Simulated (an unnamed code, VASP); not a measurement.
# GeS: VASP beside the unnamed code

Contents of INCAR:

```
  PREC = Accurate
  ENCUT = 520
  EDIFF = 1E-6
  ISMEAR = 0
  SIGMA = 0.1
  LREAL = False
  LASPH = True
  NELM = 100
  ALGO = Normal
  ISIF = 2
  LWAVE = False
  LCHARG = True
  GGA = PE
  LELF = True
  LVHAR = True
  NBANDS = 17
```

Contents of KPOINTS:

```
Automatic mesh
0
Gamma
  6 6 6
```

File POSCAR:

```
GeS
1.0
    0.0000000000      3.0442689269      3.0442689269
    3.0442689269      0.0000000000      3.0442689269
    3.0442689269      3.0442689269      0.0000000000
Ge S
1 1
Direct
    0.0000000000      0.0000000000      0.0000000000
    0.7500000000      0.7500000000      0.7500000000
```

Input for the unnamed code:

```yaml
crystal:
  lattice:
    - [0.0, 3.0442689269, 3.0442689269]
    - [3.0442689269, 0.0, 3.0442689269]
    - [3.0442689269, 3.0442689269, 0.0]
  atoms:
    - { symbol: Ge, position: [0.0, 0.0, 0.0] }
    - { symbol: S, position: [0.75, 0.75, 0.75] }
basis:
  ecutwfc: 420
kpoints:
  mp_grid: { grid: [6, 6, 6] }
hamiltonian:
  xc: pbe
scf:
  occupations: { method: gaussian, width: 0.1 }
output:
  forces: true
  stress: true
  eigenvalues: true
```

Alike in both runs: task single point; functional PBE; k mesh 6 × 6 × 6; occupations gaussian, width 0.1 eV; no spin polarisation.

|  | VASP | unnamed code |
| --- | --- | --- |
| version | VASP 6.6.1 | unnamed code |
| potentials or method | VASP PAW PBE potentials, release 64 (Ge_d, S) | scalar-relativistic, plane waves, PAW |
| plane-wave cutoff (eV) | 520 | 420 |
| valence electrons in the cell | 20 | 20 |

```tsv
	VASP	unnamed code	unnamed code less VASP
gap on the k mesh at the Fermi level (eV)	0.26	0.26	-0.001
least direct gap on the mesh (eV)	0.91	0.91	-0.001
pressure (GPa)	0.2	0.2	+0.02
```

A k mesh can miss the band edges.

Time and hardware:

|  | VASP | unnamed code |
| --- | --- | --- |
| wall time | not given | 3.9 s |
| run on | 1 core | 1 thread |
| processor | Intel Xeon 6975P-C (Granite Rapids) | not recorded |
| launch command | `mpirun -np 1 vasp_std > vasp.out` | `dft run input.yaml --threads 1 --pin off --max-ram 1331MiB --backend cpu --events-out ev --progress --plain --runs-dir out` |

Each run was timed once on a host shared with other jobs, which can slow it. A run may also have computed things that aren't shown. The unnamed code was a development build. These times show the scale of the cost.
